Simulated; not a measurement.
**InAgSe₂ from LDA upwards**

The starting cell, a database entry at a slightly rescaled volume:

```
CELL_PARAMETERS angstrom
0.00000 6.03896 0.00000
6.03896 0.00000 0.00000
3.01948 3.01948 -5.78609
ATOMIC_POSITIONS crystal
In 0.50000 0.50000 0.00000
In 0.25000 0.75000 0.50000
Ag 0.00000 0.00000 0.00000
Ag 0.75000 0.25000 0.50000
Se 0.37500 0.37500 0.75000
Se 0.62500 0.12500 0.25000
Se 0.87500 0.87500 0.75000
Se 0.12500 0.62500 0.25000
```

Atoms and cell were relaxed at zero pressure with plane-wave PAW DFT (one set of PAW datasets, made under PBE, for all functionals; 420 eV, r2SCAN 500 eV; 6×6×6 Γ-centred mesh, fermi-dirac occupations of width 0.020 eV; no spin polarisation, no spin-orbit coupling, no dispersion correction), keeping the symmetry (I-42d, No. 122).

Four functionals were used, LDA, PBEsol, PBE and r2SCAN. Their relaxed conventional cells, unnamed:

```csv
run,a (Å),c (Å),volume (Å³/atom)
A,6.062,11.880,27.28
B,5.987,11.755,26.34
C,6.149,11.881,28.07
D,6.195,12.071,28.96
```

Question: Which run is LDA's and which PBE's?

Answer: B is LDA, which overbinds and gives the smallest cell, and D is PBE, as a rule the largest. Of the two between, A is PBEsol and C is r2SCAN, an order that varies from crystal to crystal. Formation energies in eV an atom: LDA -0.351, PBEsol -0.370, PBE -0.424, r2SCAN -0.536.

Caveats: each relaxation keeps the start's symmetry, so a distorted cell may lie lower; computed cells are at 0 K with fixed nuclei; formation energies are at zero smearing against the elements' usual phases under the same functional, gases as free molecules, uncorrected.

Run times: 5 timed runs behind this (inputs of 8 atoms) took 80 s to 3.5 min of wall time each (median 2.3 min), on 2 threads of Intel Xeon Platinum 8259CL (Skylake/Cascade Lake). Launch command: `dft run input.yaml --threads 2 --pin off --max-ram 5632MiB --backend cpu --events-out ev --progress --plain --runs-dir out`. The hosts were shared, so the times are rough. The program was a development build.
